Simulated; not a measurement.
## AlGa3N4 (Pm), ideal shear of a crystal plane

These are results of DFT PBEsol, scalar-relativistic, plane waves, PAW, not measurements. Cutoff 420 eV, Γ-centred 8×5×3 k-points, Gaussian smearing of 0.05 eV. No spin polarisation. Energies are free energies at this smearing, counted from the undisturbed cell; pressure is positive in compression.

Zero of the scan (relaxed at this level; it needn't be the usual structure):

```
Al Ga N
1.0
     0.00000   -3.16498    0.00000
     0.00359    0.00000   -5.47849
    10.28470    0.00000    0.00024
Al Ga N
2 6 8
Direct
  0.50000 0.33264 0.84565
  0.50000 0.33264 0.34565
  0.50000 0.66508 0.09491
  0.50000 0.66508 0.59491
  0.00000 0.16844 0.09486
  0.00000 0.16844 0.59486
  0.00000 0.83382 0.34528
  0.00000 0.83382 0.84528
  0.50000 0.65990 0.90518
  0.50000 0.65990 0.40518
  0.00000 0.17362 0.90417
  0.00000 0.17362 0.40417
  0.00000 0.83378 0.15557
  0.00000 0.83378 0.65557
  0.50000 0.33270 0.16097
  0.50000 0.33270 0.66097
```

The cut lies on the cell's a–b face, a (1 0 0) plane (indices in the standard cell, whose axes needn't be the Cartesian ones shown) of area 17.34 Å², between layers 1.95 Å apart. Vector c is tilted by f times 1·a + 0·b (length 3.165 Å) with the atoms' Cartesian places fixed: one unrelaxed fault a cell. The traction is dγ/du, the slope of γ against the slip u in Å. Some rows repeat others by symmetry and weren't run.

```csv
f,γ (mJ/m²),traction (GPa)
0.0000,0,0.0
0.1000,167,10.6
0.2000,663,20.4
0.3000,1401,24.8
0.4000,2111,17.9
0.5000,2414,0.0
0.6000,2111,-17.9
0.7000,1401,-24.8
0.8000,663,-20.4
0.9000,167,-10.6
```

Read off the first barrier and the stress needed to climb it, and compare with Frenkel's sinusoid.

The first sampled maximum lies at f = 0.500, a slip of 1.58 Å, with γ ≈ 2414 mJ/m², which stands in for the unstable fault energy γ_us, and the steepest sampled slope before it is 24.8 GPa. A sinusoid γ = γ_us sin²(πu/λ) with its maximum there has λ = 3.16 Å and a largest slope πγ_us/λ = 24.0 GPa (1 mJ/m² per Å = 0.01 GPa). The stand-in is too high: the stress and forces give a traction of 5.1 GPa across the line at this point, so it is no saddle, and slip that bends off the line crosses lower.

Is there a metastable fault on this line?

Apart from points where γ returns to about zero, no local minimum shows among the samples, so at this sampling the line offers no fault for a dislocation to split on; a fault can still lie off the line.

The cut is rigid; relaxing the faces lowers these energies and usually the stresses.

Cost: 6 runs of about 11 core-minutes in all, on Arm Neoverse V2 (shared hosts).